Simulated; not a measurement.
**What is wrong with this input? (ScAl)**

The input below was meant for crystalline ScAl, with PBEsol, plane waves and PAW.

```yaml
crystal:
  lattice:
    - [3.37034897, 0.0, 0.0]
    - [0.0, 3.37034897, 0.0]
    - [0.0, 0.0, 3.37034897]
  atoms:
    - { symbol: Sc, position: [1.6852, 1.6852, 1.6852] }
    - { symbol: Al, position: [0.0, 0.0, 0.0] }
basis:
  ecutwfc: 420
kpoints:
  mp_grid: { grid: [6, 6, 6] }
hamiltonian:
  xc: pbesol
scf:
  occupations: { method: gaussian, width: 0.1 }
  max_iter: 53
output:
  forces: true
  stress: true
  eigenvalues: true
```

Command:

```bash
dft run input.yaml --threads 1 --pin off --max-ram 2560MiB --backend cpu --events-out ev --progress --plain --runs-dir out
```

From the log (HF is the Harris–Foulkes energy, dr2 the density residual in eV):

```text
Crystal: 2 atoms, lattice volume = 38.285 Å³
Basis set: ecut = 420 eV, 739 PW (Γ), exchange–correlation on 48×48×48 points (8 copies of the dense FFT grid, shifted against one another)
Bands: 11, of which v1, the nominal top of the filled ones, is band 7 counted from 1 (6 counted from 0)
Symmetry: 6 space group operations
Space group: R3m (ITA 160), of the structure as read, at distance tolerance 3.4e-5 Å
k-points: 32 of 216 (time reversal used)
PAW frozen core: Sc, regenerated for the run's functional, and the local potential with it (the file was generated under x = pbe(κ = 0.804, μ = 0.2195), c = pbe(β = 0.0667))
PAW frozen core: Al, regenerated for the run's functional, and the local potential with it (the file was generated under x = pbe(κ = 0.804, μ = 0.2195), c = pbe(β = 0.0667))
Initial density: superposition of atomic densities, corrected by the library's trained network
SCF iter   1: HF=-2631.712785 eV  Δρ=8.36e-3  dr2=2.66e-2
SCF iter   2: HF=-2631.706017 eV  Δρ=3.05e-3  dr2=2.01e-3
SCF iter   3: HF=-2631.706301 eV  Δρ=1.28e-3  dr2=5.88e-4
SCF iter   4: HF=-2631.706281 eV  Δρ=5.61e-4  dr2=1.17e-4
SCF iter   5: HF=-2631.706269 eV  Δρ=8.17e-5  dr2=1.43e-6
SCF iter   6: HF=-2631.706284 eV  Δρ=1.23e-5  dr2=2.73e-8
SCF iter   7: F=-2631.706284 eV  HF=-2631.706284 eV  Δρ=1.09e-6  dr2=2.48e-10
SCF 1 converged in 7 iterations: F = -2631.706284 eV  dr2 = 2.48e-10
SCF converged after 7 iterations
Free energy (F): -2631.706284 eV
E sigma→0 (E₀):  -2631.706284 eV
Entropy (-TS):   -0.000000 eV (-0.000 meV/atom)
Fermi energy:    8.762530 eV
--- Forces (eV/Å), atoms counted from 1 ---
  atom   1  Sc    -8.23743920    -8.23743920    -8.23743920
  atom   2  Al     8.23743579     8.23743579     8.23743579
--- Stress (GPa, compression-positive) ---
       31.674133      31.137050      31.137050
       31.137050      31.674133      31.137050
       31.137050      31.137050      31.674133
  P = ⅓ Tr σ = 31.6741 GPa (316.741 kbar)
```

**Question.** Which fault does the input hold?
A. A smearing wider than the gap allows
B. Cartesian positions typed as fractional ones
C. An unconverged density accepted at the iteration limit
D. A key that the program doesn't know
E. An atom listed twice

**Answer.** B. The positions, taken modulo the cell, no longer form the crystal. The cure is fractional positions.

Mended input, as a difference (which also takes the mesh and iteration limit of the reference run):

```diff
 crystal:
   atoms:
-    - { symbol: Sc, position: [1.6852, 1.6852, 1.6852] }
+    - { symbol: Sc, position: [0.5, 0.5, 0.5] }
 kpoints:
-  mp_grid: { grid: [6, 6, 6] }
+  mp_grid: { grid: [12, 12, 12] }
 scf:
-  max_iter: 53
```

The mended run converges, with a pressure of -1.80 GPa, no gap. The faulty run's energy lay 2.57 eV per atom higher.

The mended run took 4.8 s on 1 thread of Intel(R) Xeon(R) Processor @ 2.70GHz (shared host), peak memory 0.35 GiB.